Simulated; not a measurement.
# HgS (Metacinnabar): convergence with n extra bands

Input of the first run (n extra bands 1); the others differ in this setting and in those tied to it:

The input input.yaml:

```yaml
crystal:
  lattice:
    - [0.0, 2.92585, 2.92585]
    - [2.92585, 0.0, 2.92585]
    - [2.92585, 2.92585, 0.0]
  atoms:
    - { symbol: Hg, position: [0.005554, -0.000657, -0.008666] }
    - { symbol: S, position: [0.745042, 0.746467, 0.760357] }
kpoints:
  mp_grid: { grid: [5, 5, 5] }
scf:
  occupations: { method: fermi_dirac, width: 0.05 }
  n_extra_bands: 1
hamiltonian:
  xc: pbesol
  pseudopotentials: { kind: all_electron, lapw: { basis_error: 0.001 } }
output:
  forces: true
  stress: true
  eigenvalues: true
```

Potentials or basis: all-electron LAPW, scalar-relativistic.

Run with:

```bash
$ dft run input.yaml --threads 1 --pin off --max-ram 3072MiB --backend cpu --events-out ev --progress --plain --runs-dir out
```

The cell isn't the ideal one: atoms moved at random, drawn with an rms of 0.05 Å.

Hardware: 1 thread of Intel(R) Xeon(R) Processor @ 2.50GHz (Skylake/Cascade Lake), with other jobs on the host.

| n extra bands | energy less the tightest run, at zero smearing (meV/atom) | SCF cycles | CPU time (s) | peak memory (GiB) |
| --- | --- | --- | --- | --- |
| 1 | 0.01 | 7 | 55 | 0.38 |
| 2 | 0.01 | 7 | 58 | 0.39 |
| 4 | 0.01 | 7 | 61 | 0.39 |
| 8 | 0.01 | 7 | 64 | 0.4 |
| 16 | 0.00 | 7 | 77 | 0.41 |
| 32 | 0.00 | 7 | 110 | 0.47 |

Against the tightest run, the energy stays within 1 meV/atom from 1 on. The tightest run that finished is the yardstick and may itself not be fully converged.

Caveat, for the tightest run too: the k mesh is coarse (spacing up to 0.37 Å⁻¹), so the values aren't converged; the k mesh is thin for a metal, which can move the energy by tens of meV per atom. The run has no spin-orbit coupling, so splittings on Hg are missing.
